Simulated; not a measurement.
# In2Se3 (P-1): band structure with PBEsol

Aim: the band structure of In2Se3 with PBEsol.

Everything below comes from runs of the program. Logs are shortened: lines on timing, memory, paths and dates and some standing lists are left out, and cuts for length are marked.

## 1. The crystal as given

The typed cell holds 5 atoms: a = 3.975 Å, b = 3.976 Å, c = 9.864 Å, α = 89.81°, β = 89.90°, γ = 60.03°.

The cell comes from a database or a generator and needn't be the stable form of this composition.

## 2. Band structure, PBEsol, spin-orbit coupling, no magnetisation

Contents of input.yaml:

```yaml
crystal:
  lattice:
    - [3.9754087609, 0.0, 0.0]
    - [1.986098734, 3.4440312671, 0.0]
    - [0.0164400351, 0.028333768, 9.864078364]
  atoms:
    - { symbol: In, position: [0.66684806, 0.66583123, 0.1896293] }
    - { symbol: In, position: [0.33315194, 0.33416877, 0.8103707] }
    - { symbol: Se, position: [0.6665612, 0.66881569, 0.67634528] }
    - { symbol: Se, position: [0.3334388, 0.33118431, 0.32365472] }
    - { symbol: Se, position: [0.0, 0.0, 0.0] }
hamiltonian:
  xc: pbesol
  pseudopotentials: { kind: paw_fr }
magnetization:
  noncollinear: true
  spin_orbit: true
kpoints:
  mp_grid: { grid: [8, 8, 3] }
  band_path:
    path:
      - [[0.0, 0.0, 0.5], [0.0, 0.0, 0.0], [0.5, 0.0, 0.0]]
      - [[0.5, 0.0, 0.5], [0.0, 0.0, 0.0], [0.0, 0.5, 0.0]]
      - [[0.0, 0.5, 0.5], [0.0, 0.0, 0.0], [0.5, 0.5, 0.0]]
      - [[0.5, 0.5, 0.5], [0.0, 0.0, 0.0]]
    npoints: 14
scf:
  occupations: { method: fermi_dirac, width: 0.05 }
  n_extra_bands: 12
output:
  forces: true
  stress: true
  eigenvalues: true
  fatbands: false
```

Potentials or basis: built-in PAW.

Started as:

```
> dft run input.yaml --threads 2 --pin off --max-ram 5632MiB --backend cpu --events-out ev --progress --plain --runs-dir out
```

What it wrote:

```text
Warning: RAYON_NUM_THREADS=2 ignored (pool sized by the plan → 2); use --threads N
scf.n_extra_bands = 12 over 74 filled bands (N_el = 74.0): the run solves 86 bands
Engine: dft, x86_64-unknown-linux-gnu
Pseudopotentials: kind: paw_fr
Pseudopotential: In, paw_fr, valence charge 13, recommended cutoff 420 eV (normal), In.paw#standard-fr
Pseudopotential: Se, paw_fr, valence charge 16, recommended cutoff 420 eV (normal), Se.paw#standard-fr
Functional definition: PBEsol
  exchange = pbesol_x
  correlation = pbesol_c
non-collinear run that drives no moment, with spin-orbit: no starting moment large enough to seed its density (crystal.atoms[].spin), no starting occupations that ask for one, no magnetisation constraint and no magnetic field, so the semilocal B_xc is pinned to zero
Crystal: 5 atoms, lattice volume = 135.053 Å³
Basis set: ecut = 420 eV, 2667 PW (Γ), exchange–correlation on 54×54×144 points (8 copies of the dense FFT grid, shifted against one another)
Bands: 86, of which v1, the nominal top of the filled ones, is band 74 counted from 1 (73 counted from 0)
Symmetry: 2 space group operations + 2 with time reversal
Magnetic group: BNS 2.5 (UNI 5), of the structure as read, at distance tolerance 5.1e-5 Å
k-points: 98 of 192
Projection manifold: j_resolved (fully-relativistic pseudo-atomic orbitals)
Non-local potential: In, projectors of the file, l = 0: 2, l = 1: 4, l = 2: 4, l = 3: 4
Non-local potential: Se, projectors of the file, l = 0: 2, l = 1: 4, l = 2: 6, l = 3: 2
PAW form: soft (Blöchl's): semilocal exchange-correlation on the pseudo side does not see the compensation charge
PAW frozen core: In, regenerated for the run's functional, and the local potential with it (the file was generated under x = pbe(κ = 0.804, μ = 0.2195149727645171), c = pbe(β = 0.06672455060314922))
PAW frozen core: Se, regenerated for the run's functional, and the local potential with it (the file was generated under x = pbe(κ = 0.804, μ = 0.2195149727645171), c = pbe(β = 0.06672455060314922))
PAW one-centre angular grid: In, 590 points (default); XC on 64 Gauss nodes
PAW one-centre angular grid: Se, 590 points (default); XC on 96 Gauss nodes
Initial density: superposition of atomic densities (chi_scale 0.1, normalization cell, long waves kept (reshape's long-wave potential 0.51 eV rms))
Initial wavefunctions: pseudopotential atomic-orbital guess
Functional: x = pbesol(κ = 0.804, μ = 0.12345679012345678), c = pbesol(β = 0.046)
SCF iter   1: F=—  HF=-27331.184859 eV  |F-HF|=—  |Δ(HF+E_count)|=         —  Δρ=3.85e-2  dr2=5.51e0  dr2_m=0.00e0 (ungated)  ethr=3.10e-3  |M|=0.00e0 ∫|m|=0.00e0 μB  |m|>n=0.0e0 m-floor=0.0e0 τ_xc=0.0e0  β_m=0.30  ⟨swp⟩=6.9  Hψ=17911  notcnv=0  defer=38
preconditioner: auto → Kerker (q_TF=auto, 2.468 Å⁻¹)  [metal: Δε(μ)=0.108 eV  Ē_g=13.673 eV  σ=0.050 eV  W_gap=0.47  n_scr=36 (ndim 8)  ℏωp=21.2 eV  f_vac=0.088  D(μ)=0.90/eV (n_scr^D=2)]
spin=Noncollinear: Kerker preconditioning applied to the charge; magnetization (m_x, m_y, m_z) channels mix plain (no charge-response kernel on spin).
SCF iter   2: F=—  HF=-27330.745021 eV  |F-HF|=—  |Δ(HF+E_count)|=   4.40e-1  Δρ=2.77e-2  dr2=3.40e0  dr2_m=0.00e0 (ungated)  ethr=3.10e-3  |M|=0.00e0 ∫|m|=0.00e0 μB  |m|>n=0.0e0 m-floor=0.0e0 τ_xc=0.0e0  β_m=0.65  ⟨swp⟩=2.0  Hψ=5165  notcnv=0  defer=614
preconditioner: auto → Resta (q_TF=auto, 2.468 Å⁻¹)  ε∞=3.4  [insulator: Δε(μ)=0.198 eV  Ē_g=13.541 eV  σ=0.050 eV  W_gap=0.69  n_scr=36 (ndim 8)  ℏωp=21.2 eV  f_vac=0.084  D(μ)=0.68/eV (n_scr^D=2)  ε∞_Penn≈3.4]
spin=Noncollinear: Resta preconditioning applied to the charge; magnetization (m_x, m_y, m_z) channels mix plain (no charge-response kernel on spin).
SCF iter   3: F=—  HF=-27330.026713 eV  |F-HF|=—  |Δ(HF+E_count)|=   7.18e-1  Δρ=5.01e-3  dr2=6.06e-2  dr2_m=0.00e0 (ungated)  ethr=3.10e-3  |M|=0.00e0 ∫|m|=0.00e0 μB  |m|>n=0.0e0 m-floor=0.0e0 τ_xc=0.0e0  β_m=0.69  ⟨swp⟩=2.8  Hψ=5131  notcnv=0  defer=614
SCF iter   4: F=—  HF=-27330.017728 eV  |F-HF|=—  |Δ(HF+E_count)|=   8.98e-3  Δρ=2.10e-3  dr2=1.40e-2  dr2_m=0.00e0 (ungated)  ethr=8.19e-5  |M|=0.00e0 ∫|m|=0.00e0 μB  |m|>n=0.0e0 m-floor=0.0e0 τ_xc=0.0e0  β_m=0.81  ⟨swp⟩=2.6  Hψ=8528  notcnv=0  defer=676
SCF iter   5: F=—  HF=-27330.018887 eV  |F-HF|=—  |Δ(HF+E_count)|=   1.16e-3  Δρ=6.41e-4  dr2=9.72e-4  dr2_m=0.00e0 (ungated)  ethr=1.90e-5  |M|=0.00e0 ∫|m|=0.00e0 μB  |m|>n=0.0e0 m-floor=0.0e0 τ_xc=0.0e0  β_m=0.89  ⟨swp⟩=2.0  Hψ=4957  notcnv=0  defer=676
SCF iter   6: F=—  HF=-27330.019883 eV  |F-HF|=—  |Δ(HF+E_count)|=   9.96e-4  Δρ=2.86e-4  dr2=2.92e-4  dr2_m=0.00e0 (ungated)  ethr=1.31e-6  |M|=0.00e0 ∫|m|=0.00e0 μB  |m|>n=0.0e0 m-floor=0.0e0 τ_xc=0.0e0  β_m=0.88  ⟨swp⟩=2.8  Hψ=7001  notcnv=0  defer=676
SCF iter   7: F=—  HF=-27330.020043 eV  |F-HF|=—  |Δ(HF+E_count)|=   1.60e-4  Δρ=7.91e-5  dr2=1.94e-5  dr2_m=0.00e0 (ungated)  ethr=3.95e-7  |M|=0.00e0 ∫|m|=0.00e0 μB  |m|>n=0.0e0 m-floor=0.0e0 τ_xc=0.0e0  β_m=0.77  ⟨swp⟩=2.0  Hψ=7508  notcnv=0  defer=676
SCF iter   8: F=—  HF=-27330.020102 eV  |F-HF|=—  |Δ(HF+E_count)|=   5.90e-5  Δρ=3.83e-5  dr2=2.76e-6  dr2_m=0.00e0 (ungated)  ethr=2.62e-8  |M|=0.00e0 ∫|m|=0.00e0 μB  |m|>n=0.0e0 m-floor=0.0e0 τ_xc=0.0e0  β_m=0.88  ⟨swp⟩=2.0  Hψ=7508  notcnv=0  defer=676
SCF iter   9: F=—  HF=-27330.020113 eV  |F-HF|=—  |Δ(HF+E_count)|=   1.10e-5  Δρ=1.22e-5  dr2=2.95e-7  dr2_m=0.00e0 (ungated)  ethr=3.73e-9  |M|=0.00e0 ∫|m|=0.00e0 μB  |m|>n=0.0e0 m-floor=0.0e0 τ_xc=0.0e0  β_m=0.94  ⟨swp⟩=3.2  Hψ=8374  notcnv=0  defer=676
SCF iter  10: F=-27330.020114 eV  HF=-27330.020114 eV  |F-HF|=8.88e-10  |Δ(HF+E_count)|=   1.17e-6  Δρ=3.91e-6  dr2=3.47e-8  dr2_m=0.00e0 (ungated)  ethr=1.35e-10  |M|=0.00e0 ∫|m|=0.00e0 μB  |m|>n=0.0e0 m-floor=0.0e0 τ_xc=0.0e0  ⟨swp⟩=11.0  Hψ=21353  notcnv=0
SCF 1 converged in 10 iterations: F = -27330.020114 eV  dr2 = 3.47e-8
NSCF: frozen V_eff on 102 k-points
SCF converged after 10 iterations
Magnetization: |M| = 0.0000 μB,  M = (+0.0000, +0.0000, +0.0000) μB
Absolute magnetization: 0.0000 μB (∫|m|)
  site 0: m = (+0.0000, +0.0000, +0.0000) μB, |m| = 0.0000 μB  (R = 1.09 Å)
  site 1: m = (+0.0000, +0.0000, +0.0000) μB, |m| = 0.0000 μB  (R = 1.09 Å)
  site 2: m = (+0.0000, +0.0000, +0.0000) μB, |m| = 0.0000 μB  (R = 1.09 Å)
  site 3: m = (+0.0000, +0.0000, +0.0000) μB, |m| = 0.0000 μB  (R = 1.09 Å)
  site 4: m = (+0.0000, +0.0000, +0.0000) μB, |m| = 0.0000 μB  (R = 1.22 Å)
Free energy (F): -27330.020114 eV
Harris-Foulkes:  -27330.020114 eV  (|F-HF|=8.88e-10)
Internal energy: -27330.015902 eV  (E = F + TS)
E sigma→0 (E₀):  -27330.018008 eV
Entropy (-TS):   -0.004212 eV (-0.842 meV/atom)
Fermi energy:    7.131143 eV
--- Per-component energies (eV) ---
  E_band       = -1272.785177
  E_kinetic    = 842.373356
  E_local      = -10627.203845  (includes V_loc(G=0)·N_el)
  E_nonlocal   = -1038.331606
  E_hartree    = 5000.316889
  E_xc         = -735.224322
  E_vxc        = -491.890317  (∫ρ·V_xc dr)
  E_paw        = -13780.586398  (= ΣΔE_a)
  E_vpaw       = 41.627657  (= ΣTr[D̂ρ^β])
  E_aug_tail   = -0.001754  (compensation charges beyond the density's cutoff)
  E_ewald      = -6994.872871
  E_core_change = 3.514649  (= ΣΔE_core)
  E_smearing   = -0.004212  (= −TS)
  E_closure    = 0.000000  (closes the sum)
  Σ components = -27330.020114   (vs F -27330.020114, Δ=0.00e0)
--- Forces (eV/Å), atoms counted from 1 ---
  atom   1  In    -0.00263614    -0.00328762    -0.12888468
  atom   2  In     0.00263614     0.00328762     0.12888468
  atom   3  Se    -0.00121498    -0.00150965    -0.01185532
  atom   4  Se     0.00121498     0.00150965     0.01185532
  atom   5  Se     0.00000000     0.00000000     0.00000000
  max |Σ_I F_I| component: 2.17e-19 eV/Å
--- Stress (GPa, compression-positive) ---
       -1.087426       0.005854      -0.003681
        0.005854      -1.088833      -0.005835
       -0.003681      -0.005835      -0.847109
  P = ⅓ Tr σ = -1.0078 GPa (-10.078 kbar)
--- Band table (eV; the first three rows and the last of 98) ---
  k-point 0: bands = ["-40.2853", "-40.2853", "-40.2736", "-40.2736", "-40.1480", "-40.1480", "-40.1480", "-40.1480", "-40.1221", "-40.1221", "-40.1220", "-40.1220", "-39.3932", "-39.3932", "-39.3837", "-39.3837", "-39.3780", "-39.3780", "-39.2592", "-39.2592", "-39.2592", "-39.2592", "-39.2372", "-39.2372", "-39.2371", "-39.2371", "-39.2254", "-39.2254", "-39.2254", "-39.2254", "-7.3742", "-7.3742", "-7.3735", "-7.3735", "-7.3715", "-7.3715", "-7.3699", "-7.3699", "-6.5770", "-6.5770", "-6.5684", "-6.5684", "-6.5064", "-6.5064", "-6.5030", "-6.5030", "-6.4997", "-6.4997", "-6.4950", "-6.4950", "-6.0730", "-6.0730", "-5.4627", "-5.4627", "-5.0065", "-5.0065", "1.8498", "1.8498", "3.4759", "3.4759", "6.2471", "6.2471", "6.4683", "6.4683", "6.6280", "6.6280", "6.6652", "6.6652", "6.7706", "6.7706", "6.9178", "6.9178", "6.9591", "6.9591", "7.9269", "7.9269", "9.8316", "9.8316", "10.0837", "10.0837", "11.8756", "11.8756", "12.1933", "12.1933", "12.5732", "12.5732"]
  k-point 1: bands = ["-40.2853", "-40.2853", "-40.2736", "-40.2736", "-40.1480", "-40.1480", "-40.1480", "-40.1480", "-40.1221", "-40.1221", "-40.1220", "-40.1220", "-39.3932", "-39.3932", "-39.3837", "-39.3837", "-39.3780", "-39.3780", "-39.2592", "-39.2592", "-39.2592", "-39.2592", "-39.2372", "-39.2372", "-39.2372", "-39.2372", "-39.2254", "-39.2254", "-39.2254", "-39.2254", "-7.3742", "-7.3742", "-7.3735", "-7.3735", "-7.3715", "-7.3715", "-7.3699", "-7.3699", "-6.5775", "-6.5775", "-6.5678", "-6.5678", "-6.5064", "-6.5064", "-6.5030", "-6.5030", "-6.4994", "-6.4994", "-6.4953", "-6.4953", "-6.0409", "-6.0409", "-5.5566", "-5.5566", "-4.9371", "-4.9371", "1.6991", "1.6991", "3.8610", "3.8610", "5.9879", "5.9879", "6.4054", "6.4054", "6.5256", "6.5256", "6.6072", "6.6072", "6.6591", "6.6591", "6.8266", "6.8266", "6.9235", "6.9235", "8.6983", "8.6983", "9.6233", "9.6233", "10.0283", "10.0283", "11.8378", "11.8378", "12.1501", "12.1501", "12.6392", "12.6392"]
  k-point 2: bands = ["-40.2853", "-40.2853", "-40.2736", "-40.2736", "-40.1480", "-40.1480", "-40.1480", "-40.1480", "-40.1221", "-40.1221", "-40.1220", "-40.1220", "-39.3932", "-39.3932", "-39.3837", "-39.3837", "-39.3780", "-39.3780", "-39.2592", "-39.2592", "-39.2592", "-39.2592", "-39.2372", "-39.2372", "-39.2372", "-39.2372", "-39.2254", "-39.2254", "-39.2254", "-39.2254", "-7.4123", "-7.4123", "-7.3820", "-7.3820", "-7.3655", "-7.3655", "-7.3619", "-7.3619", "-6.6371", "-6.6371", "-6.5565", "-6.5565", "-6.5320", "-6.5320", "-6.5153", "-6.5153", "-6.4889", "-6.4889", "-6.4803", "-6.4803", "-5.9553", "-5.9553", "-5.3095", "-5.3095", "-4.8512", "-4.8512", "1.9256", "1.9256", "3.3371", "3.3371", "5.5387", "5.5387", "5.6657", "5.6657", "5.9894", "5.9894", "6.2616", "6.2616", "6.5049", "6.5049", "6.8540", "6.8540", "6.9332", "6.9332", "8.8851", "8.8851", "9.9215", "9.9215", "10.8565", "10.8565", "11.6190", "11.6190", "12.3238", "12.3238", "12.4639", "12.4639"]
  k-point 97: bands = ["-40.2851", "-40.2851", "-40.2735", "-40.2735", "-40.1479", "-40.1479", "-40.1479", "-40.1479", "-40.1220", "-40.1220", "-40.1220", "-40.1220", "-39.3930", "-39.3930", "-39.3838", "-39.3838", "-39.3779", "-39.3779", "-39.2590", "-39.2590", "-39.2590", "-39.2590", "-39.2372", "-39.2372", "-39.2372", "-39.2372", "-39.2253", "-39.2253", "-39.2253", "-39.2253", "-7.5477", "-7.5477", "-7.4902", "-7.4902", "-7.3578", "-7.3578", "-7.3573", "-7.3573", "-6.7139", "-6.7139", "-6.6858", "-6.6858", "-6.5276", "-6.5276", "-6.5205", "-6.5205", "-6.4491", "-6.4491", "-6.4378", "-6.4378", "-4.9534", "-4.9534", "-4.3643", "-4.3643", "-4.0762", "-4.0762", "1.1395", "1.1395", "2.0007", "2.0007", "2.9203", "2.9203", "4.7255", "4.7255", "4.9173", "4.9173", "4.9998", "4.9998", "5.5762", "5.5762", "6.5833", "6.5833", "6.8370", "6.8370", "7.4426", "7.4426", "9.5236", "9.5236", "10.6086", "10.6086", "12.3622", "12.3622", "12.6944", "12.6944", "12.8214", "12.8214"]
```

Wall time 5.3 min (2 threads of Intel Xeon at 2.50GHz (Skylake/Cascade Lake), shared host); peak memory 1.8 GiB.

Results:

```yaml
Free_energy: -27330.0201 eV
Pressure: -1.0 GPa
Largest_force: 0.129 eV/Å
Band_gap_on_the_k_mesh: 0.16 eV, indirect (least direct gap 0.49 eV)
Band_gap_along_the_path: 0.19 eV, indirect (least direct gap 0.49 eV)
```

Forces in eV/Å, atoms in the order of the input:
```
In  -0.003 -0.003 -0.129
In   0.003  0.003  0.129
Se  -0.001 -0.002 -0.012
Se   0.001  0.002  0.012
Se   0.000  0.000  0.000
```

Levels at the corners of the path, in eV from the valence-band top:
| point | band 72 | band 73 | band 74 | band 75 | band 76 | band 77 |
| --- | --- | --- | --- | --- | --- | --- |
| X | -0.10 | -0.06 | -0.06 | 2.04 | 2.04 | 2.49 |
| Γ | -0.04 | 0.00 | 0.00 | 0.97 | 0.97 | 2.87 |
| Y | -0.66 | -0.29 | -0.29 | 0.19 | 0.19 | 2.88 |
| L | -0.32 | -0.05 | -0.05 | 0.59 | 0.59 | 2.47 |
| Γ | -0.04 | 0.00 | 0.00 | 0.97 | 0.97 | 2.87 |
| Z | -0.65 | -0.29 | -0.29 | 0.19 | 0.19 | 2.88 |
| N | -0.33 | -0.05 | -0.05 | 0.59 | 0.59 | 2.47 |
| Γ | -0.04 | 0.00 | 0.00 | 0.97 | 0.97 | 2.87 |
| M | -0.66 | -0.30 | -0.30 | 0.19 | 0.19 | 2.87 |
| R | -0.32 | -0.04 | -0.04 | 0.58 | 0.58 | 2.46 |
| Γ | -0.04 | 0.00 | 0.00 | 0.97 | 0.97 | 2.87 |

Caveat: the PAW data sets come from PBE, with cores solved anew for the run's functional, which leaves a small shift of forces and pressure.
